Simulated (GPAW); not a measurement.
Zr:

```
Zr
1.0
     3.23200    0.00000    0.00000
    -1.61600    2.79899    0.00000
     0.00000    0.00000    5.14700
Zr
2
Direct
  0.66667 0.33333 0.75000
  0.33333 0.66667 0.25000
```

* Program: GPAW 26.7.0
* Task: relaxation of cell and atoms
* Functional: PBEsol
* Dispersion: D4
* Potentials or basis: PAW data sets generated in the run's folder for this functional
* Cutoff: 600 eV
* Basis: pw
* k mesh: 8 × 8 × 5
* Occupations: fermi-dirac, width 0.05 eV
* Spin: no spin polarisation

At the start: pressure -4.3 GPa; volume 23.28 Å³/atom.

Where does the relaxation end?

Over 6 steps the energy falls by 14.5 meV/atom and the volume is 22.24 Å³/atom (-4.5 %); space group P6_3/mmc (No. 194, to 0.05 Å).

The path:
| step | energy change (eV) | largest force (eV/Å) | pressure (GPa) | volume (Å³) |
| --- | --- | --- | --- | --- |
| 1 | 0.0000 | 0.0000 | -4.26 | 46.56 |
| 2 | -0.0139 | 0.0000 | -3.08 | 45.95 |
| 3 | -0.0277 | 0.0000 | 0.15 | 44.42 |
| 4 | -0.0279 | 0.0000 | 0.06 | 44.46 |
| 5 | -0.0289 | 0.0000 | -0.15 | 44.53 |
| 6 | -0.0290 | 0.0000 | -0.07 | 44.48 |

Final structure:
```
Zr
1.0
     3.16770    0.00000    0.00000
    -1.58385    2.74331    0.00000
     0.00000    0.00000    5.11910
Zr
2
Direct
  0.66667 0.33333 0.75000
  0.33333 0.66667 0.25000
```

Caveat: the real-space grid changes only in steps as the cell moves; pairwise dispersion overbinds metals, which lowers pressure and volume.

The PBEsol+D4 cell relaxation behind this (2 atoms in its input) took 63 s of wall time on one thread of Intel Xeon 6975P-C (Granite Rapids). The host was shared, so the time is rough.
